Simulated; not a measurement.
Runs of the program on BiTeBr. It takes space group P3m1 (No. 156, trigonal). Conventional cell: a = 4.310 Å, b = 4.310 Å, c = 6.808 Å, α = 90.00°, β = 90.00°, γ = 120.00°. Bi (site symmetry 3m) is surrounded by 3 Te at 3.03 Å and 3 Br at 3.11 Å. Around Te (site symmetry 3m) lie 3 Bi at 3.03 Å. Br (site symmetry 3m) is surrounded by 3 Bi at 3.11 Å. The cell is a database's computed one.

```csv
task,level,cutoff (eV),gap on the mesh (eV),pressure (GPa),V0 of scaled cells (Å³/atom),B0 (GPa),largest force (eV/Å)
equation of state,r2SCAN,-,-,-,36.61,42,-
equation of state,LDA,-,-,-,(b),46,-
band structure,PBEsol,194,1.22,-1.1,-,-,0.11
band structure,r2SCAN,194,1.57,0.1,-,-,0.05
band structure,LDA,194,1.15,(a),-,-,0.18
equation of state,PBEsol,-,-,-,35.55,43,-
```

Alike in all rows: potentials or basis all-electron LAPW, scalar-relativistic; no spin polarisation; cell as given; k mesh 7 × 7 × 4; smearing fermi-dirac 0.05 eV; basis error allowed 0.002 eV/atom.

Q: Fill in the values left out.

A: (a) -2.2; (b) 34.56.

Caveats: the cell was scaled at fixed shape and fractional positions, which overstates the stiffness of a crystal with free parameters, most of all of layers and chains (some runs); spin-orbit coupling is left out, which moves the levels of the heavy elements (some runs); spin-orbit coupling is left out, which as a rule narrows the gap of such compounds by several tenths of an eV (some runs); this functional lacks dispersion, which binds the layers, so the pressure and a relaxed spacing across them are unreliable (some runs).

A k mesh can miss the band edges, and the runs leave out spin-orbit coupling on Bi, Br, Te.

Not every run made on this cell is shown here.

Wall-clock times with 3 atoms in the input: LDA band structure, 23 s; PBEsol band structure, 23 s; r2SCAN band structure, 28 s; LDA equation of state, 3 min; PBEsol equation of state, 3.3 min; r2SCAN equation of state, 3.7 min. They ran on 2 threads of AMD EPYC 7R43 (Zen 3) or Intel Xeon Platinum 8375C (Ice Lake). The times give a sense of scale, and aren't a controlled comparison. The hosts were shared, so the times are rough. The program was a development build.
